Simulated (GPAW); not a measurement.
A run of GPAW 26.7.0 is set up as follows.

The input run.py:

```python
from ase import Atoms
from ase.eos import EquationOfState
from ase.io import Trajectory
from ase.units import GPa
from ase.parallel import parprint
from gpaw import GPAW, PW

atoms = Atoms(['Cu', 'F', 'F'],
              cell=[[-1.866399, 1.866399, 5.966931],
                    [1.866399, -1.866399, 5.966931],
                    [1.866399, 1.866399, -5.966931]],
              scaled_positions=[[0.0, 0.0, 0.0],
                                [0.0, 0.5, 0.5],
                                [0.5, 0.0, 0.5]],
              pbc=True)

traj = Trajectory('eos.traj', 'w')
volumes, energies = [], []
for x in [0.94, 0.96, 0.98, 1.0, 1.02, 1.04, 1.06]:
    a = atoms.copy()
    a.set_cell(atoms.cell * x**(1 / 3), scale_atoms=True)
    calc = GPAW(mode=PW(800),
                xc='LDA',
                kpts={'size': (7, 7, 7), 'gamma': True},
                occupations={'name': 'fermi-dirac', 'width': 0.05},
                nbands=25,
                convergence={'density': 1e-05, 'energy': 1e-05},
                maxiter=150,
                txt=f'eos-{x:.2f}.txt')
    a.calc = calc
    energies.append(a.get_potential_energy(force_consistent=True))
    volumes.append(a.get_volume())
    p = -a.get_stress()[:3].mean() / GPa
    calc.write(f'eos-{x:.2f}.gpw')
    traj.write(a)
    parprint(f'{x:.2f} {volumes[-1]:10.4f} A^3 {energies[-1]:14.6f} eV {p:9.3f} GPa', flush=True)

v0, e0, B = EquationOfState(volumes, energies, eos='birchmurnaghan').fit()
parprint(f'V0 = {v0:.4f} A^3, E0 = {e0:.6f} eV, B0 = {B / GPa:.2f} GPa')
```

Potentials or basis: the program's PAW data sets (release 1.2.1) made for this functional, pw.

Run with:

```sh
$ OMP_NUM_THREADS=1 mpirun -n 4 gpaw python run.py
```

(1) Estimate the bulk modulus at fixed shape and positions.

(2) Predict the equilibrium volume.

(3) What does it give for the pressure derivative of the bulk modulus?

Answers

(1) 53 GPa.

(2) 26.22 Å³/atom.

(3) 4.9.

Caveat: with these Cu and Au data sets, volumes or pressures lay over 1.5 % or 2 GPa off other programs in two to four cells of ten; the cell was scaled at fixed shape and fractional positions, which overstates the stiffness of a crystal with free parameters, most of all of layers and chains; the run has no spin polarisation; the program warned that so skewed a cell can give wrong results.

Timing: the LDA equation of state behind this (3 atoms in its input) took 4.9 min of wall time on 4 MPI ranks of Arm Neoverse V2. The host was shared with other jobs.
